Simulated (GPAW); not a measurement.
# SnTe (Fm-3m) in GPAW: further runs

One crystal, SnTe, is run at these levels: RPBE+D3(BJ), RPBE+D4, revPBE+D3(BJ); tasks: relaxation of cell and atoms.

Program: GPAW 26.7.0. These are calculated values, not measurements. Logs are shortened: lines on timing, memory, paths and dates and some standing lists are left out, and cuts for length are marked. The log counts tension as positive stress, the text compression.

## Step 1: The structure

The structure is cubic, space group Fm-3m (No. 225). The conventional cell has a = 6.302 Å, b = 6.302 Å, c = 6.302 Å, α = 90.00°, β = 90.00°, γ = 90.00°. Te (site symmetry m-3m) has 6 Sn at 3.15 Å as nearest neighbours. Sn (site symmetry m-3m) has 6 Te at 3.15 Å as nearest neighbours.

## Step 2: Relaxation of cell and atoms, RPBE+D3(BJ)

Contents of run.py:

```python
from ase import Atoms
from ase.calculators.mixing import SumCalculator
from ase.filters import FrechetCellFilter
from ase.io import write
from ase.optimize import BFGS
from dftd3.ase import DFTD3
from gpaw import GPAW, PW

atoms = Atoms(['Te', 'Sn'],
              cell=[[0.0, 3.15085, 3.15085],
                    [3.15085, 0.0, 3.15085],
                    [3.15085, 3.15085, 0.0]],
              scaled_positions=[[0.5, 0.5, 0.5],
                                [0.0, 0.0, 0.0]],
              pbc=True)

calc = GPAW(mode=PW(600),
            xc='RPBE',
            kpts={'size': (7, 7, 7), 'gamma': True},
            occupations={'name': 'fermi-dirac', 'width': 0.05},
            nbands=19,
            convergence={'density': 1e-05, 'forces': 0.0001},
            maxiter=150,
            txt='gpaw.txt')
atoms.calc = SumCalculator([calc, DFTD3(method='rpbe', damping='d3bj')])
opt = BFGS(FrechetCellFilter(atoms), trajectory='relax.traj', logfile='-')
done = opt.run(fmax=0.02, steps=100)
calc.write('gs.gpw')
write('result.traj', atoms)
print('Converged:', done)
print('Cell:', atoms.cell.cellpar().round(4))
print('Volume:', round(atoms.get_volume(), 4))
print(atoms.get_scaled_positions().round(5))
```

Potentials or basis: the program's PAW data sets (release 1.2.1) made for this functional, pw.

The run is started by

```console
OMP_NUM_THREADS=1 python run.py
```

gpaw.txt:

```text
__  _  _
 | _ |_)|_||  |
 |__||  | ||/\| - 26.7.0

Input parameters:
  mode=PW(ecut=600.0),
  convergence={'density': 1e-05, 'forces': 0.0001},
  kpts=MonkhorstPack(size=(7, 7, 7), gamma=True),
  maxiter=150,
  nbands=19,
  occupations=Occupations(name='fermi-dirac', width=0.05),
  xc=XC(name='RPBE')

Diagonalizing LCAO Hamiltonian
Converting LCAO to pw mode

                 Te

       Sn

Atoms  # Å, Bohr magnetons
|   | symbol |        x |        y |        z |    initial magnetic moments |
|---|--------|----------|----------|----------|-----------------------------|
| 0 |     Te | 3.150850 | 3.150850 | 3.150850 | ( 0.0000,  0.0000,  0.0000) |
| 1 |     Sn | 0.000000 | 0.000000 | 0.000000 | ( 0.0000,  0.0000,  0.0000) |

Unit cell  # Å
| periodic |        x |        y |        z |  lengths |    angles |
|----------|----------|----------|----------|----------|-----------|
|      yes | 0.000000 | 3.150850 | 3.150850 | 4.455975 | 60.000000 |
|      yes | 3.150850 | 0.000000 | 3.150850 | 4.455975 | 60.000000 |
|      yes | 3.150850 | 3.150850 | 0.000000 | 4.455975 | 60.000000 |

Number of symmetries: 48
Symmetry operations  # r_c * U_cc + t_c -> r_c
|    | kind |            matrix            |
|----|------|------------------------------|
|  0 |  σ   |  1, 0, 0,  1, 0,-1,  1,-1, 0 |
|  1 |  C2  |  1, 0, 0,  1,-1, 0,  1, 0,-1 |
|  2 |  E   |  1, 0, 0,  0, 1, 0,  0, 0, 1 |
|  3 |  σ   |  1, 0, 0,  0, 0, 1,  0, 1, 0 |
|  4 |  C4  |  1, 0,-1,  1, 0, 0,  1,-1, 0 |
|  5 |  S6  |  1, 0,-1,  1,-1, 0,  1, 0, 0 |
|  6 |  σ   |  1, 0,-1,  0, 1,-1,  0, 0,-1 |
|  7 |  C3  |  1, 0,-1,  0, 0,-1,  0, 1,-1 |
|  8 |  S6  |  1,-1, 0,  1, 0, 0,  1, 0,-1 |
[... 173 lines left out ...]
SCF iterations
|iter     | |      energy | eigst |  dens |force |
|---------|-|-------------|-------|-------|------|
|iter:   1| |   -7.109976 | -0.14 |       |      |
|iter:   2| |   -7.104729 | -2.28 | -1.47 |      |
|iter:   3| |   -7.080774 | -2.63 | -1.51 |      |
|iter:   4| |   -7.083364 | -3.90 | -2.09 |      |
|iter:   5| |   -7.083800c| -4.51 | -2.58 |      |
|iter:   6| |   -7.083813c| -5.88 | -3.25 |      |
|iter:   7| |   -7.083813c| -7.34 | -4.18 |      |
|iter:   8| |   -7.083813c| -7.86c| -4.71 |      |
|iter:   9| |   -7.083813c| -8.48c| -5.66c|      |
|iter:  10| |   -7.083813c| -9.03c| -6.27c|-22.34c|

Converged in 10 steps
Energy contributions relative to reference atoms: (reference = -352819.508013)
[... 44 lines left out ...]
Stress tensor  # eV/Ang^3
|         x |         y |         z |
|-----------|-----------|-----------|
| -0.021129 |  0.000000 |  0.000000 |
|  0.000000 | -0.021129 | -0.000000 |
|  0.000000 | -0.000000 | -0.021129 |

Forces  # eV/Ang
|       x |        y |        z |
|---------|----------|----------|
| 0.00000 | -0.00000 | -0.00000 |  # Te   0
| 0.00000 | -0.00000 | -0.00000 |  # Sn   1

Interpolating wave functions to new cell

                Te

       Sn

Atoms  # Å, Bohr magnetons
|   | symbol |         x |         y |        z |    initial magnetic moments |
|---|--------|-----------|-----------|----------|-----------------------------|
| 0 |     Te |  3.104319 |  3.104319 | 3.104319 | ( 0.0000,  0.0000,  0.0000) |
| 1 |     Sn | -0.000000 | -0.000000 | 0.000000 | ( 0.0000,  0.0000,  0.0000) |

Unit cell  # Å
| periodic |         x |        y |        z |  lengths |    angles |
|----------|-----------|----------|----------|----------|-----------|
|      yes | -0.000000 | 3.104319 | 3.104319 | 4.390171 | 60.000000 |
|      yes |  3.104319 | 0.000000 | 3.104319 | 4.390171 | 60.000000 |
|      yes |  3.104319 | 3.104319 | 0.000000 | 4.390171 | 60.000000 |

Number of symmetries: 48
Symmetry operations  # r_c * U_cc + t_c -> r_c
|    | kind |            matrix            |
|----|------|------------------------------|
|  0 |  σ   |  1, 0, 0,  1, 0,-1,  1,-1, 0 |
|  1 |  C2  |  1, 0, 0,  1,-1, 0,  1, 0,-1 |
|  2 |  E   |  1, 0, 0,  0, 1, 0,  0, 0, 1 |
|  3 |  σ   |  1, 0, 0,  0, 0, 1,  0, 1, 0 |
|  4 |  C4  |  1, 0,-1,  1, 0, 0,  1,-1, 0 |
|  5 |  S6  |  1, 0,-1,  1,-1, 0,  1, 0, 0 |
|  6 |  σ   |  1, 0,-1,  0, 1,-1,  0, 0,-1 |
|  7 |  C3  |  1, 0,-1,  0, 0,-1,  0, 1,-1 |
|  8 |  S6  |  1,-1, 0,  1, 0, 0,  1, 0,-1 |
[... 233 lines left out ...]
Stress tensor  # eV/Ang^3
|         x |         y |         z |
|-----------|-----------|-----------|
| -0.036567 | -0.000000 |  0.000000 |
| -0.000000 | -0.036567 | -0.000000 |
|  0.000000 | -0.000000 | -0.036567 |

Forces  # eV/Ang
|       x |       y |       z |
|---------|---------|---------|
| 0.00000 | 0.00000 | 0.00000 |  # Te   0
| 0.00000 | 0.00000 | 0.00000 |  # Sn   1

Interpolating wave functions to new cell

                Te

       Sn

Atoms  # Å, Bohr magnetons
|   | symbol |         x |        y |        z |    initial magnetic moments |
|---|--------|-----------|----------|----------|-----------------------------|
| 0 |     Te |  2.858381 | 2.858381 | 2.858381 | ( 0.0000,  0.0000,  0.0000) |
| 1 |     Sn | -0.000000 | 0.000000 | 0.000000 | ( 0.0000,  0.0000,  0.0000) |

Unit cell  # Å
| periodic |        x |        y |        z |  lengths |    angles |
|----------|----------|----------|----------|----------|-----------|
|      yes | 0.000000 | 2.858381 | 2.858381 | 4.042362 | 60.000000 |
|      yes | 2.858381 | 0.000000 | 2.858381 | 4.042362 | 60.000000 |
|      yes | 2.858381 | 2.858381 | 0.000000 | 4.042362 | 60.000000 |

Number of symmetries: 48
Symmetry operations  # r_c * U_cc + t_c -> r_c
|    | kind |            matrix            |
|----|------|------------------------------|
|  0 |  σ   |  1, 0, 0,  1, 0,-1,  1,-1, 0 |
|  1 |  C2  |  1, 0, 0,  1,-1, 0,  1, 0,-1 |
|  2 |  E   |  1, 0, 0,  0, 1, 0,  0, 0, 1 |
|  3 |  σ   |  1, 0, 0,  0, 0, 1,  0, 1, 0 |
|  4 |  C4  |  1, 0,-1,  1, 0, 0,  1,-1, 0 |
|  5 |  S6  |  1, 0,-1,  1,-1, 0,  1, 0, 0 |
|  6 |  σ   |  1, 0,-1,  0, 1,-1,  0, 0,-1 |
|  7 |  C3  |  1, 0,-1,  0, 0,-1,  0, 1,-1 |
|  8 |  S6  |  1,-1, 0,  1, 0, 0,  1, 0,-1 |
[... 214 lines left out ...]
|          5 |        -4.769 |     2.000 |
|          6 |         7.547 |     2.000 |
|          7 |         7.578 |     2.000 |
[... 9 lines left out ...]
|         17 |        17.770 |     0.000 |
|         18 |        17.770 |     0.000 |

No gap
No difference between direct/indirect transitions

Stress tensor  # eV/Ang^3
|         x |         y |         z |
|-----------|-----------|-----------|
| -0.187912 | -0.000000 |  0.000000 |
| -0.000000 | -0.187912 |  0.000000 |
|  0.000000 |  0.000000 | -0.187912 |

Forces  # eV/Ang
|       x |       y |        z |
|---------|---------|----------|
| 0.00000 | 0.00000 | -0.00000 |  # Te   0
| 0.00000 | 0.00000 |  0.00000 |  # Sn   1

Interpolating wave functions to new cell

                Te

       Sn

Atoms  # Å, Bohr magnetons
|   | symbol |         x |        y |         z |    initial magnetic moments |
|---|--------|-----------|----------|-----------|-----------------------------|
| 0 |     Te |  2.937508 | 2.937508 |  2.937508 | ( 0.0000,  0.0000,  0.0000) |
| 1 |     Sn | -0.000000 | 0.000000 | -0.000000 | ( 0.0000,  0.0000,  0.0000) |

Unit cell  # Å
| periodic |         x |         y |        z |  lengths |    angles |
|----------|-----------|-----------|----------|----------|-----------|
|      yes | -0.000000 |  2.937508 | 2.937508 | 4.154264 | 60.000000 |
|      yes |  2.937508 | -0.000000 | 2.937508 | 4.154264 | 60.000000 |
|      yes |  2.937508 |  2.937508 | 0.000000 | 4.154264 | 60.000000 |

Number of symmetries: 48
Symmetry operations  # r_c * U_cc + t_c -> r_c
|    | kind |            matrix            |
|----|------|------------------------------|
|  0 |  σ   |  1, 0, 0,  1, 0,-1,  1,-1, 0 |
|  1 |  C2  |  1, 0, 0,  1,-1, 0,  1, 0,-1 |
|  2 |  E   |  1, 0, 0,  0, 1, 0,  0, 0, 1 |
|  3 |  σ   |  1, 0, 0,  0, 0, 1,  0, 1, 0 |
|  4 |  C4  |  1, 0,-1,  1, 0, 0,  1,-1, 0 |
|  5 |  S6  |  1, 0,-1,  1,-1, 0,  1, 0, 0 |
|  6 |  σ   |  1, 0,-1,  0, 1,-1,  0, 0,-1 |
|  7 |  C3  |  1, 0,-1,  0, 0,-1,  0, 1,-1 |
|  8 |  S6  |  1,-1, 0,  1, 0, 0,  1, 0,-1 |
[... 228 lines left out ...]
Gap: 0.233 eV
Transition (v -> c):
  (s=0, k=3, n=9, [0.29, 0.14, 0.14]) -> (s=0, k=19, n=10, [0.43, 0.43, 0.43])
Direct/indirect transitions are different
Direct gap: 0.277 eV
Transition at: (s=0, k=19, n=9, [0.43, 0.43, 0.43])

Stress tensor  # eV/Ang^3
|         x |         y |         z |
|-----------|-----------|-----------|
| -0.125623 | -0.000000 |  0.000000 |
| -0.000000 | -0.125623 |  0.000000 |
|  0.000000 |  0.000000 | -0.125623 |

Forces  # eV/Ang
|        x |        y |        z |
|----------|----------|----------|
| -0.00000 | -0.00000 |  0.00000 |  # Te   0
| -0.00000 |  0.00000 | -0.00000 |  # Sn   1

Interpolating wave functions to new cell

                Te

       Sn

Atoms  # Å, Bohr magnetons
|   | symbol |        x |        y |         z |    initial magnetic moments |
|---|--------|----------|----------|-----------|-----------------------------|
| 0 |     Te | 2.929141 | 2.929141 |  2.929141 | ( 0.0000,  0.0000,  0.0000) |
| 1 |     Sn | 0.000000 | 0.000000 | -0.000000 | ( 0.0000,  0.0000,  0.0000) |

Unit cell  # Å
| periodic |         x |         y |        z |  lengths |    angles |
|----------|-----------|-----------|----------|----------|-----------|
|      yes | -0.000000 |  2.929141 | 2.929141 | 4.142432 | 60.000000 |
|      yes |  2.929141 | -0.000000 | 2.929141 | 4.142432 | 60.000000 |
|      yes |  2.929141 |  2.929141 | 0.000000 | 4.142432 | 60.000000 |

Number of symmetries: 48
Symmetry operations  # r_c * U_cc + t_c -> r_c
|    | kind |            matrix            |
|----|------|------------------------------|
|  0 |  σ   |  1, 0, 0,  1, 0,-1,  1,-1, 0 |
|  1 |  C2  |  1, 0, 0,  1,-1, 0,  1, 0,-1 |
|  2 |  E   |  1, 0, 0,  0, 1, 0,  0, 0, 1 |
|  3 |  σ   |  1, 0, 0,  0, 0, 1,  0, 1, 0 |
|  4 |  C4  |  1, 0,-1,  1, 0, 0,  1,-1, 0 |
|  5 |  S6  |  1, 0,-1,  1,-1, 0,  1, 0, 0 |
|  6 |  σ   |  1, 0,-1,  0, 1,-1,  0, 0,-1 |
|  7 |  C3  |  1, 0,-1,  0, 0,-1,  0, 1,-1 |
|  8 |  S6  |  1,-1, 0,  1, 0, 0,  1, 0,-1 |
[... 173 lines left out ...]
SCF iterations
|iter     | |      energy | eigst |  dens |force |
|---------|-|-------------|-------|-------|------|
|iter:   1| |   -6.264063 | -2.30 |       |      |
|iter:   2| |   -6.263602 | -4.53 | -2.28 |      |
|iter:   3| |   -6.260824c| -4.40 | -2.32 |      |
|iter:   4| |   -6.260725c| -5.11 | -3.03 |      |
|iter:   5| |   -6.260727c| -5.82 | -3.47 |      |
|iter:   6| |   -6.260726c| -7.06 | -4.16 |      |
|iter:   7| |   -6.260726c| -7.78c| -4.71 |      |
|iter:   8| |   -6.260726c| -8.47c| -5.58c|      |
|iter:   9| |   -6.260726c| -8.90c| -6.05c|-23.81c|

Converged in 9 steps
Energy contributions relative to reference atoms: (reference = -352819.508013)
[... 39 lines left out ...]
Gap: 0.185 eV
Transition (v -> c):
  (s=0, k=3, n=9, [0.29, 0.14, 0.14]) -> (s=0, k=19, n=10, [0.43, 0.43, 0.43])
Direct/indirect transitions are different
Direct gap: 0.262 eV
Transition at: (s=0, k=19, n=9, [0.43, 0.43, 0.43])

Stress tensor  # eV/Ang^3
|         x |         y |         z |
|-----------|-----------|-----------|
| -0.131626 |  0.000000 |  0.000000 |
|  0.000000 | -0.131626 |  0.000000 |
|  0.000000 |  0.000000 | -0.131626 |

Forces  # eV/Ang
|        x |        y |        z |
|----------|----------|----------|
|  0.00000 | -0.00000 | -0.00000 |  # Te   0
| -0.00000 | -0.00000 | -0.00000 |  # Sn   1

# Writing to gs.gpw (mode='')
```

Wall time 72 s (1 thread of Arm Neoverse V1, shared host); peak memory 0.25 GiB.

What came out:

```
Free energy                            : -11.1678 eV
Relaxed volume                         : 25.13 Å³/atom
Relaxed cell                           : a = 4.142 Å, b = 4.142 Å, c = 4.142 Å, α = 60.00°, β = 60.00°, γ = 60.00°
Space group after relaxing (to 0.05 Å) : Fm-3m (No. 225)
Energy gained by relaxing              : 250.5 meV/atom
Ionic steps                            : 5
Pressure after relaxing                : 0.0 GPa
Dispersion energy per atom             : -2.453 eV
```

The path:
```tsv
step	energy change (eV)	largest force (eV/Å)	pressure (GPa)	volume (Å³)
1	0.0000	0.0000	-10.67	62.56
2	-0.1719	0.0000	-9.45	59.83
3	-0.4403	0.0000	5.99	46.71
4	-0.5006	0.0000	-0.64	50.70
5	-0.5011	0.0000	-0.01	50.26
```

Final structure:
```cif
data_structure
_symmetry_space_group_name_H-M 'P 1'
_symmetry_Int_Tables_number 1
_cell_length_a 4.1424
_cell_length_b 4.1424
_cell_length_c 4.1424
_cell_angle_alpha 60.000
_cell_angle_beta 60.000
_cell_angle_gamma 60.000
_cell_volume 50.26
loop_
_atom_site_label
_atom_site_type_symbol
_atom_site_fract_x
_atom_site_fract_y
_atom_site_fract_z
_atom_site_occupancy
Te1 Te 0.50000 0.50000 0.50000 1
Sn1 Sn 0.00000 0.00000 0.00000 1
```

Caveat: this odd mesh misses L, where the gap lies, so gap, dielectric constants and Born charges aren't listed; the real-space grid changes only in steps as the cell moves; the volume moved by over 15 % at a fixed basis, so the end points are rough; the volume moved by -20 % from the deposited cell, more than functionals usually miss.

(Continued in part 2 of 2.)
